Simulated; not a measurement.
Space group Pm-3m (No. 221). a = 4.470 Å, b = 4.470 Å, c = 4.470 Å, α = 90.00°, β = 90.00°, γ = 90.00°
| atom | site | symmetry | x | y | z |
| --- | --- | --- | --- | --- | --- |
| Sc | 3c | 4/mm.m | 0.5000 | 0.5000 | 0.0000 |
| In | 1a | m-3m | 0.0000 | 0.0000 | 0.0000 |
| N | 1b | m-3m | 0.5000 | 0.5000 | 0.5000 |

Equation of state of this Sc3InN structure (not necessarily the ground state), with shape and atoms relaxed at each volume where symmetry leaves them free. It has no gap at any of these volumes. These are results of DFT PBE, scalar-relativistic, plane waves, PAW, not measurements.

Plane waves to 420 eV, a k mesh through Γ of 8×8×8 on the computed 5-atom cell and Gaussian smearing (0.10 eV); no spin polarisation.

| V (Å³/atom) | E − E(largest V) (meV/atom) | P (GPa) |
| --- | --- | --- |
| 15.715 | 54.99 | 17.56 |
| 16.251 | 5.73 | 12.09 |
| 16.787 | -26.61 | 7.41 |
| 17.323 | -44.49 | 3.42 |
| 17.858 | -50.01 | 0.00 |
| 18.394 | -44.92 | -2.93 |
| 18.930 | -30.75 | -5.44 |
| 19.644 | 0.00 | -8.23 |

Question: Fit a third-order Birch–Murnaghan equation to E(V).

Answer: V0 = 17.86 Å³/atom, B0 = 105 GPa, B0' = 4.2.

Spin polarisation was left out, and a magnetic state may lie lower.

Wall times with 5 atoms in the input, where recorded: PBE single point (7 runs), 3.6 to 5.6 s each on one thread of Intel Xeon Platinum 8488C (Sapphire Rapids); PBE cell relaxation, 25 s on one thread of Arm Neoverse V2. This isn't a like-for-like benchmark. The hosts were shared, so the times are rough. The program was a development build.
